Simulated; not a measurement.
**Nb: the effect of target pressure**

Crystal: Nb.

```
Nb
1.0
    -1.66395    1.66395    1.66395
     1.66395   -1.66395    1.66395
     1.66395    1.66395   -1.66395
Nb
1
Cartesian
  0.0000 0.0000 0.0000
```

Alike in all runs:

```yaml
Program: an electronic-structure code
Task: relaxation of cell and atoms
Functional: PBEsol
Potentials_or_basis: built-in PAW
Cutoff: "420 eV (not typed: the program's choice for these potentials)"
k_mesh: 11 × 11 × 11
Occupations: fermi-dirac, width 0.05 eV
Spin: no spin polarisation
```

Each run relaxes the cell or the atoms first.

**Question.** One run gave: relaxed volume 17.59 Å³/atom. Which target pressure did it use?
A. 10 GPa
B. 30 GPa
C. 0 GPa
D. 5 GPa
E. 20 GPa

**Answer.** C.

| target pressure | relaxed volume (Å³/atom) |
| --- | --- |
| 0 GPa | 17.59 |
| 2 GPa | 17.40 |
| 5 GPa | 17.13 |
| 10 GPa | 16.71 |
| 20 GPa | 15.97 |
| 30 GPa | 15.34 |

Caveats: the plane-wave basis is chosen anew once the cell has moved, so the energies of steps on either side of that aren't comparable; the PAW data sets come from PBE, with cores solved anew for the run's functional, which leaves a small shift of forces and pressure; the volume moved by over 15 % (some runs).

Cost: 6 timed runs behind this (PBEsol cell relaxation) needed 3.5 to 4.4 s of wall time each (median 3.8 s), on 2 threads of Arm Neoverse N1. Launch command: `dft run input.yaml --threads 2 --pin off --max-ram 5632MiB --backend cpu --events-out ev --progress --plain --runs-dir out`. The hosts were shared, so the times are rough. The program was a development build.
